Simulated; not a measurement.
Crystal: Mn3Si.

```
CELL_PARAMETERS angstrom
0.00000 2.86100 2.86100
2.86100 0.00000 2.86100
2.86100 2.86100 0.00000
ATOMIC_POSITIONS crystal
Mn 0.75000 0.75000 0.75000
Mn 0.25000 0.25000 0.25000
Mn 0.50000 0.50000 0.50000
Si 0.00000 0.00000 0.00000
```

Below is the output of the program for this cell. Logs are shortened: lines on timing, memory, paths and dates and some standing lists are left out, and cuts for length are marked.

```text
Warning: RAYON_NUM_THREADS=2 ignored (pool sized by the plan → 2); use --threads N
Engine: dft, x86_64-unknown-linux-gnu
Pseudopotentials: kind: paw
Pseudopotential: Mn, paw, valence charge 15, recommended cutoff 420 eV (normal), Mn.paw
Pseudopotential: Si, paw, valence charge 4, recommended cutoff 420 eV (normal), Si.paw
Functional definition: PBE
  parameter kappa = 0.804
  parameter beta = 0.06672455060314922
  exchange = pbe_x(kappa = kappa, mu = beta*pi^2/3)
  correlation = pbe_c(beta = beta)
Crystal: 4 atoms, lattice volume = 46.836 Å³
Basis set: ecut = 420 eV, 941 PW (Γ), exchange–correlation on 60×60×60 points (8 copies of the dense FFT grid, shifted against one another)
Bands: 37, of which v1, the nominal top of the filled ones, is band 25 counted from 1 (24 counted from 0)
Symmetry: 48 space group operations
Space group: Fm-3m (ITA 225), of the structure as read, at distance tolerance 3.6e-5 Å
Magnetic group: BNS 225.116 (UNI 1618), of the structure as read, at distance tolerance 3.6e-5 Å
k-points: 29 of 512
Non-local potential: Mn, projectors of the file, l = 0: 3, l = 1: 2, l = 2: 3, l = 3: 1
Non-local potential: Si, projectors of the file, l = 0: 2, l = 1: 2, l = 2: 2
PAW form: soft (Blöchl's): semilocal exchange-correlation on the pseudo side does not see the compensation charge
PAW one-centre angular grid: Mn, 590 points (default); XC on 64 Gauss nodes
[... 47 lines left out ...]
SCF converged after 2 iterations
Magnetization: 1.0113 μB (25.0057 up, 23.9943 down)
Absolute magnetization: 4.5967 μB (∫|ρ↑−ρ↓|, with the PAW one-centre terms)
Spin contamination: 1.4503 ħ² per cell (⟨S²⟩ above its minimum at these occupations)
Per-site moments (μB) at R_I (Å): [(-0.8412905140264629, 1.0220507055937524), (-0.841290514026463, 1.0220507055937527), (2.605536953032192, 1.0220507055937524), (0.04211092970822521, 1.0220507055937524)]
Free energy (F): -12333.566005 eV
Harris-Foulkes:  -12333.566005 eV  (|F-HF|=5.67e-8)
Internal energy: -12333.565843 eV  (E = F + TS)
E sigma→0 (E₀):  -12333.565924 eV
Entropy (-TS):   -0.000162 eV (-0.041 meV/atom)
Fermi energy:    17.237954 eV
--- Per-component energies (eV) ---
  E_band       = -562.408409
  E_kinetic    = 966.416477
  E_local      = -5740.037298  (includes V_loc(G=0)·N_el)
  E_nonlocal   = 743.482857
  E_hartree    = 2426.268591
  E_xc         = -401.510058
  E_vxc        = -490.530923  (∫ρ·V_xc dr)
  E_paw        = -4409.918959  (= ΣΔE_a)
  E_vpaw       = -894.275433  (= ΣTr[D̂ρ^β])
  E_aug_tail   = -0.000021  (compensation charges beyond the density's cutoff)
  E_ewald      = -5918.267432
  E_smearing   = -0.000162  (= −TS)
  E_closure    = 0.000000  (closes the sum)
  Σ components = -12333.566005   (vs F -12333.566005, Δ=0.00e0)
--- Forces (eV/Å), atoms counted from 1 ---
  atom   1  Mn    -0.00000000    -0.00000000    -0.00000000
  atom   2  Mn    -0.00000000     0.00000000     0.00000000
  atom   3  Mn     0.00000000    -0.00000000     0.00000000
  atom   4  Si    -0.00000000     0.00000000     0.00000000
  max |Σ_I F_I| component: 6.94e-18 eV/Å
--- Stress (GPa, compression-positive) ---
       -8.048528       0.000000      -0.000000
        0.000000      -8.048528      -0.000000
       -0.000000      -0.000000      -8.048528
  P = ⅓ Tr σ = -8.0485 GPa (-80.485 kbar)
--- Band table (eV; the first three rows and the last of 58) ---
  k-point 0 ↑: bands = ["-63.2643", "-61.2708", "-61.2467", "-32.0254", "-32.0254", "-32.0254", "-30.0908", "-30.0908", "-30.0908", "-29.9961", "-29.9961", "-29.9961", "6.1828", "13.3461", "13.3461", "13.6421", "13.6421", "13.6421", "14.6538", "14.6538", "14.6538", "17.1074", "17.1074", "18.0448", "18.0448", "18.0448", "18.5162", "18.5162", "20.6492", "21.9731", "21.9731", "21.9731", "23.1880", "23.1880", "23.1880", "26.6357", "26.6357"]
  k-point 1 ↑: bands = ["-63.2640", "-61.2701", "-61.2477", "-32.0262", "-32.0262", "-32.0255", "-30.0869", "-30.0869", "-30.0849", "-30.0028", "-29.9993", "-29.9993", "6.3899", "13.1333", "13.1333", "13.3412", "14.0271", "14.0271", "14.5805", "14.6464", "14.6464", "17.0750", "17.0750", "17.7825", "17.8581", "17.8581", "18.4881", "18.4881", "20.7577", "21.6370", "21.8942", "21.8942", "23.0534", "23.2431", "23.2431", "26.3319", "26.3319"]
  k-point 2 ↑: bands = ["-63.2633", "-61.2679", "-61.2506", "-32.0280", "-32.0280", "-32.0257", "-30.0762", "-30.0762", "-30.0710", "-30.0190", "-30.0084", "-30.0084", "6.9776", "12.5082", "12.9752", "12.9752", "14.4462", "14.5247", "14.5247", "14.7660", "14.7660", "16.9812", "16.9812", "17.4060", "17.4827", "17.4827", "18.3042", "18.3042", "19.7478", "21.4183", "21.7768", "21.7768", "23.0593", "23.0593", "24.1522", "26.5807", "26.5807"]
  k-point 28 ↓: bands = ["-62.1629", "-62.1629", "-60.3531", "-31.0155", "-30.9902", "-30.9483", "-30.9483", "-30.8819", "-30.8819", "-29.1555", "-29.1555", "-29.1422", "8.8886", "12.0963", "12.0963", "13.3323", "14.2431", "15.2171", "15.2171", "15.5433", "15.7174", "15.7174", "16.2345", "16.4463", "18.2481", "18.2481", "18.3714", "18.3714", "18.7818", "18.8716", "18.9870", "23.8064", "24.7917", "25.3212", "25.3212", "29.3049", "29.9158"]
```

Problem. What input gives this log?

Solution. Single point with PBE, collinear spin, ferromagnetic start. The files as run (others can give the same):

input.yaml
```yaml
crystal:
  lattice:
    - [0.0, 2.861, 2.861]
    - [2.861, 0.0, 2.861]
    - [2.861, 2.861, 0.0]
  atoms:
    - { symbol: Mn, position: [0.75, 0.75, 0.75], spin: 4.0 }
    - { symbol: Mn, position: [0.25, 0.25, 0.25], spin: 4.0 }
    - { symbol: Mn, position: [0.5, 0.5, 0.5], spin: 4.0 }
    - { symbol: Si, position: [0.0, 0.0, 0.0] }
hamiltonian:
  xc: pbe
  pseudopotentials: { kind: paw }
magnetization:
  spin_polarized: true
kpoints:
  mp_grid: { grid: [8, 8, 8] }
scf:
  occupations: { method: gaussian, width: 0.019 }
output:
  forces: true
  stress: true
  eigenvalues: true
```

Potentials or basis: built-in PAW.
The run is started by
```bash
$ dft run input.yaml --threads 2 --pin off --max-ram 5632MiB --backend cpu --events-out ev --progress --plain --runs-dir out
```

Caveat: the starting moments weren't kept.

Run time: the PBE single point behind this (4 atoms in its input) took 15 s on 2 threads of Intel Xeon Platinum 8375C (Ice Lake), with a peak memory of 0.61 GiB. The host was shared, so the time is rough. The program was a development build.
